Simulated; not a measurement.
# Sensitivity of the gradients in Li8CeO6 to the input

Cell: a computed structure from the Materials Project (it need not be an observed phase), taken as it stands.

```cif
data_Li8CeO6
_symmetry_space_group_name_H-M 'R-3:H'
_symmetry_Int_Tables_number 148
_cell_length_a 5.5673
_cell_length_b 5.5673
_cell_length_c 16.0345
_cell_angle_alpha 90.000
_cell_angle_beta 90.000
_cell_angle_gamma 120.000
loop_
_atom_site_label
_atom_site_type_symbol
_atom_site_symmetry_multiplicity
_atom_site_Wyckoff_symbol
_atom_site_fract_x
_atom_site_fract_y
_atom_site_fract_z
Li1 Li 6 c 0.0000 0.0000 0.3549
Li2 Li 18 f 0.9613 0.3152 0.5425
Ce Ce 3 a 0.0000 0.0000 0.0000
O O 18 f 0.6611 0.9792 0.5808
```

One atom of each set is listed; the run and its k-mesh use a cell of 15 atoms with edges of 6.24, 6.24, 6.24 Å.

Reference run. All values are calculated (DFT, PBE, plane waves and PAW (field gradients read without the response of the frozen cores, which leaves them typically 4 to 6 % off), scalar-relativistic, 420 eV cutoff, Γ-centred 4×4×4 k-points, Fermi–Dirac smearing 0.02 eV), not measured.

Q: The input is changed as follows: `scf.occupations`: {method: fermi_dirac, width: 0.02} → {method: methfessel_paxton, width: 1.0}; `scf.max_iter`: not typed → 100. What happens to V_zz (10²¹ V/m²) and η?

A: 

```csv
site,V_zz reference,η reference,V_zz changed,η changed
Li1,0.066,0.00,0.068,0.00
Li2,-0.12,0.59,-0.11,0.58
Ce,-11.43,0.00,-12.09,0.00
O,-1.66,0.32,-1.21,0.51
```

The largest change of V_zz is on Ce, from -11.43 to -12.09. In per cent, |V_zz| changes by +6 on Ce, -27 on O (all sites that start above 0.5). Where |V_zz| stays above 0.1, η moves most on O, from 0.32 to 0.51. At these positions the changed run has forces up to 0.4 eV/Å, so its atoms aren't at their own equilibrium. SCF iterations: 6 and 15. The changed input holds a smearing of electronvolts, so its numbers aren't properties of the crystal.

On the reference run: Without spin–orbit coupling the gradients at and beside Ce can be off by some per cent, at some sites by more.

Of two timed runs behind this (inputs of 15 atoms), the shorter needed 6.4 s of wall time and the longer 8.9 s, on one thread of Intel Xeon Platinum 8488C (Sapphire Rapids). Launch command: `dft run input.yaml --threads 1 --pin off --max-ram 3072MiB --backend cpu --events-out ev --progress --plain --runs-dir out`. The hosts were shared, and the program was a development build.
